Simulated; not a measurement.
A run of the program:

input.yaml

```yaml
crystal:
  lattice:
    - [4.04, 0.0, 0.0]
    - [-2.02, 3.4987426313, 0.0]
    - [0.0, 0.0, 6.75]
  atoms:
    - { symbol: I, position: [0.6666666667, 0.3333333333, 0.75] }
    - { symbol: I, position: [0.3333333333, 0.6666666667, 0.25] }
    - { symbol: Fe, position: [0.0, 0.0, 0.0], spin: 4.5 }
hamiltonian:
  xc: pbe
  pseudopotentials: { kind: paw }
magnetization:
  spin_polarized: true
kpoints:
  mp_grid: { grid: [8, 8, 4] }
scf:
  occupations: { method: fermi_dirac, width: 0.05 }
output:
  forces: true
  stress: true
  eigenvalues: true
  write_density: true
  write_potential: true
  elf: true
  volumetric_format: npy
```

Potentials or basis: built-in PAW.

The run is started by

```sh
$ dft run input.yaml --threads 2 --pin off --max-ram 5120MiB --backend cpu --events-out ev --progress --plain --runs-dir out
```

Hardware: 2 threads of Arm Neoverse V2 (shared host).

Question: Estimate the wall time of this run.

Answer: Run time: 9.2 s on 2 threads of Arm Neoverse V2 (shared host), peak memory 0.48 GiB. Counts: scf iterations 14, plane waves 1883, k points 35, bands 33.
